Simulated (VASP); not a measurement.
# CeH3 (Fm-3m) in VASP: notebook

Aim: see how the results for CeH3 move with the level of theory and the settings. Levels: PBE, RPBE+D3. Tasks: single point, relaxation of the atoms.

All numbers are computed with VASP 6.6.1; they aren't measurements. Logs are shortened: lines on timing, memory, paths and dates and some standing lists are left out, and cuts for length are marked.

## 1. Starting point

It takes space group Fm-3m (No. 225, cubic). Conventional cell: a = 5.446 Å, b = 5.446 Å, c = 5.446 Å, α = 90.00°, β = 90.00°, γ = 90.00°. Ce (site symmetry m-3m) has 8 H at 2.36 Å as nearest neighbours. H (site symmetry -43m) has 4 Ce at 2.36 Å and 4 H at 2.36 Å as nearest neighbours. H (site symmetry m-3m) is surrounded by 8 H at 2.36 Å.

The cell is a database's computed one.

## 2. Single point, PBE, collinear spin, ferromagnetic start

Input file INCAR:

```
SYSTEM = CeH3
PREC = Accurate
ENCUT = 520
EDIFF = 1E-6
ISMEAR = 0
SIGMA = 0.02
LREAL = .False.
LASPH = .True.
NELM = 150
ALGO = Fast
ISIF = 2
LWAVE = .False.
LCHARG = .True.
ISPIN = 2
MAGMOM = 1 0 0 0
LORBIT = 11
LMAXMIX = 6
GGA = PE
LELF = .True.
LVHAR = .True.
NBANDS = 20
```

Input file KPOINTS:

```
regular mesh
0
Gamma
  8 8 8
  0 0 0
```

Input file POSCAR:

```
CeH3
1.0
    0.0000000000      2.7230867500      2.7230867500
    2.7230867500      0.0000000000      2.7230867500
    2.7230867500      2.7230867500      0.0000000000
Ce H
1 3
Direct
    0.0000000000      0.0000000000      0.0000000000
    0.2500000000      0.2500000000      0.2500000000
    0.7500000000      0.7500000000      0.7500000000
    0.5000000000      0.5000000000      0.5000000000
```

Potentials or basis: VASP PAW PBE potentials, release 64 (Ce, H).

Command:

```console
$ cat potpaw_PBE.64/Ce/POTCAR potpaw_PBE.64/H/POTCAR > POTCAR
$ mpirun -np 1 vasp_std > vasp.out
```

OUTCAR:

```text
SYSTEM = CeH3
   PREC = Accurate
   ENCUT = 520
   EDIFF = 1E-6
   ISMEAR = 0
   LREAL = .False.
   LASPH = .True.
   NELM = 150
   ISIF = 2
   ISPIN = 2
   LORBIT = 11
   GGA = PE

 ion  position               nearest neighbor table
   1  0.000  0.000  0.000-
   2  0.250  0.250  0.250-
   3  0.750  0.750  0.750-
   4  0.500  0.500  0.500-

  LATTYP: Found a face centered cubic cell.
 ALAT       =     5.4461735000

  Lattice vectors:

 A1 = (   0.0000000000,   2.7230867500,   2.7230867500)
 A2 = (   2.7230867500,   0.0000000000,   2.7230867500)
 A3 = (   2.7230867500,   2.7230867500,   0.0000000000)

Analysis of symmetry for initial positions (statically):
=====================================================================
 Subroutine PRICEL returns:
 Original cell was already a primitive cell.

 Routine SETGRP: Setting up the symmetry group for a
 face centered cubic supercell.

 Subroutine GETGRP returns: Found 48 space group operations
 (whereof 48 operations were pure point group operations)
 out of a pool of 48 trial point group operations.

The static configuration has the point symmetry O_h .

Analysis of symmetry for dynamics (positions and initial velocities):
=====================================================================
 Subroutine PRICEL returns:
 Original cell was already a primitive cell.

 Routine SETGRP: Setting up the symmetry group for a
 face centered cubic supercell.

 Subroutine GETGRP returns: Found 48 space group operations
 (whereof 48 operations were pure point group operations)
 out of a pool of 48 trial point group operations.

The dynamic configuration has the point symmetry O_h .

Analysis of structural, dynamic, and magnetic symmetry:
=====================================================================
 Subroutine PRICEL returns:
 Original cell was already a primitive cell.

 Routine SETGRP: Setting up the symmetry group for a
 face centered cubic supercell.

 Subroutine GETGRP returns: Found 48 space group operations
 (whereof 48 operations were pure point group operations)
 out of a pool of 48 trial point group operations.

The overall configuration has the point symmetry O_h .

 Subroutine INISYM returns: Found 48 space group operations
 (whereof 48 operations are pure point group operations),
 and found     1 'primitive' translations

----------------------------------------------------------------------------------------

                                     Primitive cell

  volume of cell :      40.3845

  direct lattice vectors                    reciprocal lattice vectors
     0.000000000  2.723086750  2.723086750    -0.183615157  0.183615157  0.183615157
     2.723086750  0.000000000  2.723086750     0.183615157 -0.183615157  0.183615157
     2.723086750  2.723086750  0.000000000     0.183615157  0.183615157 -0.183615157

  length of vectors
     3.851026213  3.851026213  3.851026213     0.318030780  0.318030780  0.318030780

  position of ions in fractional coordinates (direct lattice)
     0.000000000  0.000000000  0.000000000
     0.250000000  0.250000000  0.250000000
     0.750000000  0.750000000  0.750000000
     0.500000000  0.500000000  0.500000000

  ion indices of the primitive-cell ions
   primitive index   ion index
                 1           1
                 2           2
                 3           3
                 4           4

----------------------------------------------------------------------------------------

 KPOINTS: regular mesh

Automatic generation of k-mesh.
 Grid dimensions read from file:
 generate k-points for:    8    8    8

 Generating k-lattice:

  Cartesian coordinates                     Fractional coordinates (reciprocal lattice)
    -0.022951895  0.022951895  0.022951895     0.125000000  0.000000000  0.000000000
     0.022951895 -0.022951895  0.022951895     0.000000000  0.125000000  0.000000000
     0.022951895  0.022951895 -0.022951895     0.000000000  0.000000000  0.125000000

  Length of vectors
     0.039753848  0.039753848  0.039753848

  Shift w.r.t. Gamma in fractional coordinates (k-lattice)
     0.000000000  0.000000000  0.000000000

 Subroutine IBZKPT returns following result:
 ===========================================

 Found     29 irreducible k-points:

 Following reciprocal coordinates:
            Coordinates               Weight
  0.000000  0.000000  0.000000      1.000000
  0.125000  0.000000  0.000000      8.000000
  0.250000  0.000000  0.000000      8.000000
  0.375000  0.000000  0.000000      8.000000
  0.500000  0.000000  0.000000      4.000000
  0.125000  0.125000  0.000000      6.000000
[... 16 lines left out ...]
  0.500000  0.250000  0.125000     48.000000
 -0.375000  0.250000  0.125000     24.000000
 [... further k-points ...]
   k-points           NKPTS =     29   k-points in BZ     NKDIM =     29   number of bands    NBANDS=     20
   number of dos      NEDOS =    301   number of ions     NIONS =      4
   total plane-waves  NPLWV =  27000
   dimension x,y,z NGX =    30 NGY =   30 NGZ =   30
   dimension x,y,z NGXF=    60 NGYF=   60 NGZF=   60
   ions per type =               1   3
   NGX,Y,Z   is equivalent  to a cutoff of  12.95, 12.95, 12.95 a.u.
   NGXF,Y,Z  is equivalent  to a cutoff of  25.90, 25.90, 25.90 a.u.
 SYSTEM =  CeH3
   PREC   = accura    normal or accurate (medium, high low for compatibility)
   ISTART =      0    job   : 0-new  1-cont  2-samecut
   ICHARG =      2    charge: 1-file 2-atom 10-const
   ISPIN  =      2    spin polarized calculation?
   LNONCOLLINEAR =      F non collinear calculations
   LSORBIT =      F    spin-orbit coupling
   LASPH  =      T    aspherical Exc in radial PAW
   ENCUT  =  520.0 eV  38.22 Ry    6.18 a.u.   7.16  7.16  7.16*2*pi/ulx,y,z
   NELM   =    150;   NELMIN=  2; NELMDL= -5     # of ELM steps
   EDIFF  = 0.1E-05   stopping-criterion for ELM
   LREAL  =      F    real-space projection
   EDIFFG = 0.1E-04   stopping-criterion for IOM
   NSW    =      0    number of steps for IOM
   IBRION =     -1    ionic relax: 0-MD 1-quasi-New 2-CG
   NFREE  =      0    steps in history (QN), initial steepest desc. (CG)
   ISIF   =      2    stress and relaxation
   ISYM   =      2    0-nonsym 1-usesym 2-fastsym
   POTIM  = 0.5000    time-step for ionic-motion
   TEBEG  =    0.0;   TEEND  =   0.0 temperature during run
   PSTRESS=    0.0 pullay stress
   NELECT =      15.0000    total number of electrons
   NUPDOWN=      -1.0000    fix difference up-down
   EMIN   =  10.00;   EMAX   =-10.00  energy-range for DOS
   EFERMI =   0.00;   METHOD = LEGACY
   ISMEAR =     0;   SIGMA  =   0.02  broadening in eV -4-tet -1-fermi 0-gaus
   EFERMI_NEDOS =   21; number of points for ismear=-14 and -15
   IALGO  =     68    algorithm
   IMIX   =      4    mixing-type and parameters
     AMIX     =   0.40;   BMIX     =  1.00
     AMIX_MAG =   1.60;   BMIX_MAG =  1.00
  volume/ion in A,a.u.               =      10.10        68.13
  Fermi-wavevector in a.u.,A,eV,Ry     =   1.176794  2.223818 18.841948  1.384844
  Thomas-Fermi vector in A             =   2.313152
   LORBIT       =     11    0 simple, 1 ext, 2 COOP (PROOUT), +10 PAW based schemes
   GGA     = PE    functional components
   LHFCALC =     F    Hartree Fock is set to
   AEXX    =    0.0000 exact exchange contribution
   IVDW    =     0    specifies the selected vdW correction
   LEPSILON=     F    determine dielectric tensor
   LRPA    =     F    only Hartree local field effects (RPA)
 spin polarized calculation
 RMM-DIIS sequential band-by-band and
 Gauss-broadening in eV      SIGMA  =   0.02
  energy-cutoff  :      520.00
  volume of cell :       40.38
 maximum number of plane-waves:      1106
 NGX is ok and might be reduce to    30
   NGX = 15   NGY = 15   NGZ = 15

 number of electron      14.9999999 magnetization       1.0039075

 Free energy of the ion-electron system (eV)
  ---------------------------------------------------
  ext. energy  EPLUGINS =         0.00000000
  ---------------------------------------------------
  free energy    TOTEN  =       -17.98944793 eV

  energy without entropy =      -17.98452698  energy(sigma->0) =      -17.98698746

 E-fermi :   6.8422     XC(G=0): -10.4630

 val. band max:        6.8416141618   @ k =   0.3750   0.2500   0.0000
 cond. band min:       6.8428326491   @ k =   0.5000   0.2500   0.1250
 fundamental gap:      0.0012184873
 Fermi energy:         6.8422112106

 spin component 1

 k-point     1 :       0.0000    0.0000    0.0000
  band No.  band energies     occupation
      1     -28.2670      1.00000
      2     -10.5934      1.00000
      3     -10.5934      1.00000
      4     -10.5934      1.00000
      5      -1.4370      1.00000
      6       3.8197      1.00000
[... 505 lines left out ...]
      6       2.3802      1.00000
[... 11 lines left out ...]
     18      12.0998      0.00000
     19      13.1458      0.00000

 [... further k-points ...]

 spin component 2

 k-point     1 :       0.0000    0.0000    0.0000
  band No.  band energies     occupation
      1     -27.8181      1.00000
      2     -10.2257      1.00000
      3     -10.2257      1.00000
      4     -10.2257      1.00000
      5      -1.3563      1.00000
      6       3.8505      1.00000
[... 505 lines left out ...]
      6       2.4358      1.00000
[... 11 lines left out ...]
     18      12.3561      0.00000
     19      13.3844      0.00000

 [... further k-points ...]

 [bands above 19 left out]

------------------------ aborting loop because EDIFF is reached ----------------------------------------

  FORCE on cell =-STRESS in cart. coord.  units (eV):
  Direction    XX          YY          ZZ          XY          YZ          ZX
  --------------------------------------------------------------------------------------
  -------------------------------------------------------------------------------------
  Total       -0.1560551     -0.1560551     -0.1560551     -0.0000000     -0.0000000      0.0000000
  in kB       -6.1911880     -6.1911880     -6.1911880     -0.0000000     -0.0000000      0.0000000
  external PRESSURE =      -6.1911880 kB  Pullay stress =       0.0000000 kB

 VOLUME and BASIS-vectors are now :
 -----------------------------------------------------------------------------
  energy-cutoff  :      520.00
  volume of cell :       40.38
      direct lattice vectors                 reciprocal lattice vectors
     0.000000000  2.723086750  2.723086750    -0.183615157  0.183615157  0.183615157
     2.723086750  0.000000000  2.723086750     0.183615157 -0.183615157  0.183615157
     2.723086750  2.723086750  0.000000000     0.183615157  0.183615157 -0.183615157

 POSITION                                       TOTAL-FORCE (eV/Angst)
 -----------------------------------------------------------------------------------
      0.00000      0.00000      0.00000        -0.000000      0.000000     -0.000000
      1.36154      1.36154      1.36154        -0.000000     -0.000000     -0.000000
      4.08463      4.08463      4.08463         0.000000      0.000000      0.000000
      2.72309      2.72309      2.72309        -0.000000      0.000000     -0.000000
 -----------------------------------------------------------------------------------
    total drift:                                0.000000     -0.000000     -0.000000

  FREE ENERGIE OF THE ION-ELECTRON SYSTEM (eV)
  ---------------------------------------------------
  free  energy   TOTEN  =       -17.9894479328 eV

  energy  without entropy=      -17.9845269824  energy(sigma->0) =      -17.98698746

 total charge

# of ion       s       p       d       f       tot
--------------------------------------------------
    1        2.044   5.739   0.666   1.159   9.608
    2        0.556   0.005   0.000   0.000   0.561
    3        0.556   0.005   0.000   0.000   0.561
    4        0.485   0.004   0.000   0.000   0.489
--------------------------------------------------
tot          3.640   5.754   0.666   1.159  11.219

 magnetization (x)

# of ion       s       p       d       f       tot
--------------------------------------------------
    1       -0.000  -0.003   0.030   0.909   0.937
    2       -0.007   0.001   0.000   0.000  -0.006
    3       -0.007   0.001   0.000   0.000  -0.006
    4       -0.009   0.000   0.000   0.000  -0.009
--------------------------------------------------
tot         -0.022  -0.001   0.030   0.909   0.917
```

It took 61 s on 1 thread of Intel Xeon 6975P-C (Granite Rapids), shared host; peak memory 0.22 GiB.

Results:

```
Free energy                                           : -17.9894 eV
Pressure                                              : -0.6 GPa
Band gap on the k mesh                                : none (metal or under the smearing width)
Net moment                                            : 1.00 μB per cell
Site moments                                          : Ce +0.94; H -0.01 μB
Valence electrons inside the program's atomic spheres : Ce 9.61; H 0.56, 0.49
```

Caveat: the magnetic or orbital state may not be the lowest; spin-orbit coupling is left out, which moves the levels of the heavy elements; without U or exact exchange the f levels are misplaced, which can close gaps and shift moments and volumes. The state reached can hang on the start; a lower one may exist.

[end of part 1 of 2]
